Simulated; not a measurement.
The system is SnPt.

```xyz
4
Lattice="4.1014 0.0000 0.0000 -2.0507 3.5519 0.0000 0.0000 0.0000 5.4405" Properties=species:S:1:pos:R:3 pbc="T T T"
Pt    0.0000    0.0000    2.7203
Pt    0.0000    0.0000    0.0000
Sn    2.0507    1.1840    4.0804
Sn    0.0000    2.3679    1.3601
```

Base run:

```yaml
Program: an electronic-structure code
Functional: PBEsol
Potentials_or_basis: all-electron LAPW, scalar-relativistic
Cutoff: 262 eV (chosen from the basis error)
Basis_error_allowed: 0.002 eV/atom
k_mesh: 8 × 8 × 5
Occupations: fermi-dirac, width 0.05 eV
Spin: no spin polarisation
```

Its results: pressure 1.6 GPa.

Question: The run is repeated on the same cell with these changes: potentials or basis from all-electron LAPW, scalar-relativistic to all-electron LAPW, non-relativistic. What comes out?

Answer: Pressure 15.2 GPa.

Caveats: relativity is left out, which matters for the heavier elements (some runs).

Of two timed runs behind this (PBEsol band structure; inputs of 4 atoms), the shorter needed 33 s of wall time and the longer 34 s, on 2 threads of Arm Neoverse V2. The hosts were shared, and the program was a development build.
